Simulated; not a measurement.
TiS3 (from a published structure), relaxed with r2SCAN+rVV10: 3 runs, each a calculation of independent-particle optics. It is monoclinic, P2_1/m (No. 11); conventional cell a = 4.996 Å, b = 3.403 Å, c = 8.817 Å, β = 97.4°, 18.58 Å³ an atom. Ti is surrounded by 8 S at 2.46–2.66 Å; S is surrounded by 1 S at 2.04 Å and 2 Ti at 2.48 Å; S is surrounded by 4 Ti at 2.46–2.66 Å; S is surrounded by 1 S at 2.04 Å and 2 Ti at 2.49 Å. Computed at 0 K without zero-point motion; spin polarisation is off.

```yaml
crystal:
  lattice:
    - [4.99645, 0.00000, 0.00818]
    - [0.00000, 3.40308, 0.00000]
    - [-1.15658, 0.00000, 8.74034]
  atoms:
    - { symbol: Ti, position: [0.28453, 0.25000, 0.15238] }
    - { symbol: Ti, position: [0.71547, 0.75000, 0.84762] }
    - { symbol: S, position: [0.47066, 0.25000, 0.67798] }
    - { symbol: S, position: [0.52934, 0.75000, 0.32202] }
    - { symbol: S, position: [0.76186, 0.25000, 0.05008] }
    - { symbol: S, position: [0.23814, 0.75000, 0.94992] }
    - { symbol: S, position: [0.87726, 0.25000, 0.67468] }
    - { symbol: S, position: [0.12274, 0.75000, 0.32532] }
```

On meshes this coarse, single peaks can be features of the mesh. No local fields, no excitons; the zone sum runs over the cells of the mesh, and ε∞ includes the bands left out of the spectrum. Up to four peaks are listed, those above 15 % of the tallest and inside the complete range; the four can differ from row to row.

```json
{"functional": "PBE", "k mesh": "4×6×2", "broadening (eV)": "0.1", "scissors (eV)": "0.00", "range (eV)": "0–12", "direct gap on the mesh before scissors (eV)": "0.26", "ε∞ xx": "12.53", "ε∞ yy": "16.24", "ε∞ zz": "10.49", "complete up to (eV)": "12.0", "tallest peaks of mean ε₂ (eV)": "1.05 3.25 3.75 4.50"}
{"functional": "r2SCAN", "k mesh": "4×6×2", "broadening (eV)": "0.1", "scissors (eV)": "0.00", "range (eV)": "0–12", "direct gap on the mesh before scissors (eV)": "0.51", "ε∞ xx": "10.95", "ε∞ yy": "12.95", "ε∞ zz": "9.22", "complete up to (eV)": "12.0", "tallest peaks of mean ε₂ (eV)": "3.60 3.95 4.70 5.00"}
```

Problem. Estimate from these rows what the further settings give.

| functional | k mesh | broadening (eV) | scissors (eV) | range (eV) |
| --- | --- | --- | --- | --- |
| PBE | 4×6×2 | 0.1 | 0.87 (to HSE06) | 0–12 |

Solution.
```
functional  k mesh  broadening (eV)    scissors (eV)  range (eV)  direct gap on the mesh before scissors (eV)  ε∞ xx  ε∞ yy  ε∞ zz  complete up to (eV)  tallest peaks of mean ε₂ (eV)
       PBE   4×6×2              0.1  0.87 (to HSE06)        0–12                                         0.26  10.37  12.04   8.70                 12.0            1.90 4.15 4.60 5.35
```

Time and hardware: 3 timed runs behind this (inputs of 8 atoms) took 63 s to 1.7 min of wall time each, on 4 threads of Arm Neoverse V1. Launch command: `dft run input.yaml --threads 4 --pin off --max-ram 5529MiB --backend cpu --events-out ev --progress --plain --runs-dir out`. The hosts were shared, so the times are rough. The program was a development build.
